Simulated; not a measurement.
The calculation used DFT PBE, scalar-relativistic, plane waves, PAW. Settings: cutoff 420 eV, Γ-centred meshes spaced at most about 0.3 Å⁻¹, and about 0.25 Å⁻¹ or finer for metals (2π included), Gaussian smearing. No spin polarisation.

Temperature and zero-point effects are left out.

Two forms of In3SbTe2 were relaxed alike.

A.

```cif
data_structure
_symmetry_space_group_name_H-M 'P6mm'
_symmetry_Int_Tables_number 183
_cell_length_a 6.0681
_cell_length_b 6.0681
_cell_length_c 6.0625
_cell_angle_alpha 90.000
_cell_angle_beta 90.000
_cell_angle_gamma 120.000
_cell_volume 193.32
loop_
_atom_site_label
_atom_site_type_symbol
_atom_site_symmetry_multiplicity
_atom_site_Wyckoff_symbol
_atom_site_fract_x
_atom_site_fract_y
_atom_site_fract_z
_atom_site_occupancy
In1 In 3 c 0.50000 0.00000 0.83863 1
Sb1 Sb 1 a 0.00000 0.00000 0.23356 1
Te1 Te 2 b 0.33333 0.66667 0.30807 1
```

B.

```cif
data_structure
_symmetry_space_group_name_H-M 'P6/mmm'
_symmetry_Int_Tables_number 191
_cell_length_a 7.1890
_cell_length_b 7.1890
_cell_length_c 4.5242
_cell_angle_alpha 90.000
_cell_angle_beta 90.000
_cell_angle_gamma 120.000
_cell_volume 202.49
loop_
_atom_site_label
_atom_site_type_symbol
_atom_site_symmetry_multiplicity
_atom_site_Wyckoff_symbol
_atom_site_fract_x
_atom_site_fract_y
_atom_site_fract_z
_atom_site_occupancy
In1 In 3 g 0.50000 0.00000 0.50000 1
Sb1 Sb 1 b 0.00000 0.00000 0.50000 1
Te1 Te 2 c 0.33333 0.66667 0.00000 1
```

Question: Which form is favoured at zero pressure, and by what margin per atom?

Answer: B is lower, by 87 meV/atom. A has space group P6mm (No. 183), 32.2 Å³/atom and no gap on its mesh; B has space group P6/mmm (No. 191), 33.7 Å³/atom and no gap. Counting Sb or Te atoms around In (for each partner element, those within 1.25 times its shortest distance or 1.15 times the sum of covalent radii, where it is the nearest in units of that sum or under 1.3; a plus sign parts groups by distance over the sum of covalent radii; the shortest distance is added where it exceeds 1.18 times the sum of covalent radii), A has In 4 from 3.3 Å and B has In 4+2. The lower one is the more open, so pressure narrows the difference. Even the lower one lies +0.12 eV/atom against the reference forms of the elements (uncorrected), so neither is stable at this level. Both come from invented guesses. The lowest form computed isn't among them: it has space group Immm (No. 71), 30.2 Å³/atom, is reached from a Materials Project cell and lies 0.33 eV/atom below the best shown.

These runs have no spin–orbit coupling, which can matter for Sb and Te. Cells relaxed within their symmetry can be saddle points. Some candidate types were left out of the draw beforehand, so a known form may be missing.
